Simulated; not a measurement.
Input, command and steps of a relaxation.

```yaml
crystal:
  lattice:
    - [4.3473793717, 0.0, 0.0]
    - [-2.1736896859, 3.7649409758, 0.0]
    - [0.0, 0.0, 7.5148508494]
  atoms:
    - { symbol: Sr, position: [0.0, 0.0, 0.0] }
    - { symbol: Zn, position: [0.6666666667, 0.3333333333, 0.3717674626] }
    - { symbol: Zn, position: [0.3333333333, 0.6666666667, 0.6282325374] }
    - { symbol: As, position: [0.6666666667, 0.3333333333, 0.725279034] }
    - { symbol: As, position: [0.3333333333, 0.6666666667, 0.274720966] }
basis:
  ecutwfc: 500
kpoints:
  mp_grid: { grid: [6, 6, 4] }
hamiltonian:
  xc: r2scan
scf:
  occupations: { method: gaussian, width: 0.02 }
output:
  forces: true
  stress: true
  eigenvalues: true
relax:
  adjacent_minimum: "off"
  f_tol: 0.01
  max_steps: 30
  cell: { stress_tol: 0.1, fix: [volume] }
```

```bash
dft run input.yaml --threads 2 --pin off --max-ram 5120MiB --backend cpu --events-out ev --progress --plain --runs-dir out
```

The calculation used DFT r2SCAN, scalar-relativistic, plane waves, PAW.

The volume is held at 1.1 times that of the relaxed cell.

Of 4 frames 3 are shown, positions in Å and forces in eV/Å; the SCF threshold varies from step to step. Steps run on the plane waves of an earlier cell, with a Pulay correction in the pressure. The basis is chosen afresh for the last frame, the zero of the energies, and at times for earlier ones too; energy and pressure step there, also at an unchanged geometry.

```xyz
5
Lattice="4.3474 0.0000 0.0000 -2.1737 3.7649 0.0000 0.0000 0.0000 7.5149" Properties=species:S:1:pos:R:3:forces:R:3 pbc="T T T" step=1 free_energy_over_end_meV_per_atom=0.25 pressure_GPa=-4.85
Sr    0.0000    0.0000    0.0000    0.0000    0.0000    0.0000
Zn    2.1737    1.2550    2.7938    0.0000    0.0000    0.0203
Zn    0.0000    2.5100    4.7211    0.0000    0.0000   -0.0203
As    2.1737    1.2550    5.4504    0.0000    0.0000   -0.0939
As    0.0000    2.5100    2.0645    0.0000    0.0000    0.0939
5
Lattice="4.3447 0.0000 0.0000 -2.1724 3.7626 0.0000 0.0000 0.0000 7.5241" Properties=species:S:1:pos:R:3:forces:R:3 pbc="T T T" step=2 free_energy_over_end_meV_per_atom=0.02 pressure_GPa=-4.74
Sr    0.0000    0.0000    0.0000    0.0000    0.0000    0.0000
Zn    2.1724    1.2542    2.7995    0.0000    0.0000    0.0019
Zn    0.0000    2.5084    4.7246    0.0000    0.0000   -0.0019
As    2.1724    1.2542    5.4402    0.0000    0.0000    0.0272
As    0.0000    2.5084    2.0839    0.0000    0.0000   -0.0272
5
Lattice="4.3459 0.0000 0.0000 -2.1729 3.7636 0.0000 0.0000 0.0000 7.5201" Properties=species:S:1:pos:R:3:forces:R:3 pbc="T T T" step=4 free_energy_over_end_meV_per_atom=0.00 pressure_GPa=-4.76
Sr    0.0000    0.0000    0.0000    0.0000    0.0000    0.0000
Zn    2.1729    1.2545    2.7980    0.0000    0.0000    0.0048
Zn    0.0000    2.5091    4.7221    0.0000    0.0000   -0.0048
As    2.1729    1.2545    5.4413    0.0000    0.0000   -0.0005
As    0.0000    2.5091    2.0788    0.0000    0.0000    0.0005
```

It took 11 s on 2 threads of AMD EPYC 9R45 96-Core Processor (Zen 5), on a shared host, peak memory 0.8 GiB.